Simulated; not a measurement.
Relaxed bulk InSb:

```cif
data_structure
_symmetry_space_group_name_H-M 'P 1'
_symmetry_Int_Tables_number 1
_cell_length_a 4.6800
_cell_length_b 4.6800
_cell_length_c 7.7006
_cell_angle_alpha 90.000
_cell_angle_beta 90.000
_cell_angle_gamma 120.003
_cell_volume 146.06
loop_
_atom_site_label
_atom_site_type_symbol
_atom_site_fract_x
_atom_site_fract_y
_atom_site_fract_z
_atom_site_occupancy
In1 In 0.33329 0.66671 0.48788 1
In2 In 0.66671 0.33329 0.98788 1
Sb1 Sb 0.33338 0.66662 0.86212 1
Sb2 Sb 0.66662 0.33338 0.36212 1
```

Miller indices refer to the conventional cell of Cmc2_1 (No. 36), a = 4.680 Å, b = 8.106 Å, c = 7.701 Å, α = 90.00°, β = 90.00°, γ = 90.00°.

Consider the (110) slab of 6 planes, 9.5 Å thick with 15 Å of vacuum as cut; outer planes InSb (top) and InSb (bottom), all atoms relaxed.

Computed with DFT PBE, scalar-relativistic, plane waves, PAW. Settings: cutoff 420 eV, Γ-centred mesh 8×5×1 on the computed 12-atom cell, Gaussian smearing of 0.10 eV; no spin polarisation. A dipole correction removes the field between periodic images along c.

Question: Predict the surface energy (mean of both faces).

Answer: 0.29 J/m².

Question: The top two planes lie 1.351 Å apart in the bulk. How does relaxation change this?

Answer: The spacing becomes 1.144 Å (-15.3 %), and the top plane rumples by 0.980 Å.

Spin-orbit coupling is left out, which matters for the bands of heavy elements. An odd mesh misses points on the zone edge, so a gap read on it can be too wide. Gaps are read on the k points sampled, so a band crossing between them can be missed.

The reference crystal is a form of InSb, which isn't its usual structure.

Wall times, where recorded: PBE single point (2 runs, 4 to 12 atoms), 40 s to 4.5 min each on one thread of Arm Neoverse V2; PBE cell relaxation (4 atoms), 2.7 min on one thread of Intel Xeon Platinum 8488C (Sapphire Rapids); PBE relaxation (12 atoms), 30 min on one thread of Arm Neoverse V2. The times give a sense of scale, and aren't a controlled comparison. The hosts were shared, and the program was a development build.
